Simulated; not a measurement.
**BaAlGe under changes of volume**

One of the cells (28.591 Å³/atom); the others are scaled copies at fixed shape and fractional positions:

```xyz
3
Lattice="4.3526 0.0000 0.0000 -2.1763 3.7695 0.0000 0.0000 0.0000 5.2278" Properties=species:S:1:pos:R:3 pbc="T T T"
Ba    0.0000    0.0000    0.0000
Ge    0.0000    2.5130    2.6139
Al    2.1763    1.2565    2.6139
```

The cell comes from a database or a generator and needn't be the stable form of this composition.

| Property | Result |
| --- | --- |
| Program | unnamed code |
| Functional | PBE |
| Potentials or basis | built-in PAW |
| Cutoff | 420 eV (not typed: the program's choice for these potentials) |
| k mesh | 7 × 7 × 5 |
| Occupations | fermi-dirac, width 0.05 eV |
| Spin | no spin polarisation |

```tsv
volume (Å³/atom)	energy over the lowest point (meV/atom)	pressure (GPa)
26.875	20.16	3.6
27.447	9.44	2.4
28.019	2.86	1.3
28.591	0.00	0.3
29.163	0.36	-0.5
29.734	?	?
30.306	8.91	-1.9
```

Question: What does the run at 29.734 Å³/atom give?

Answer: Energy over the lowest point 3.37 meV/atom; pressure -1.2 GPa.

Worked out: A Birch-Murnaghan fit of order 3 (a polynomial in V^(-2/3)) to the other rows has its minimum at 28.81 Å³/atom with B0 = V·E''(V) = 43 GPa and B' = 6.1 at fixed shape and positions, which overstates the stiffness. It gives 3.43 meV/atom at 29.734 Å³/atom, against the run's 3.37, and -dE/dV = -1.2 GPa, against -1.2.

Energies are extrapolated to zero smearing.

Run times: 7 timed runs behind this (PBE single point; inputs of 3 atoms) needed 1.6 to 2.3 s of wall time each (median 1.8 s), on 2 threads of AMD EPYC 7B13 (Zen 3). Launch command: `dft run input.yaml --threads 2 --pin off --max-ram 5120MiB --backend cpu --events-out ev --progress --plain --runs-dir out`. The hosts were shared, so the times are rough. The program was a development build.
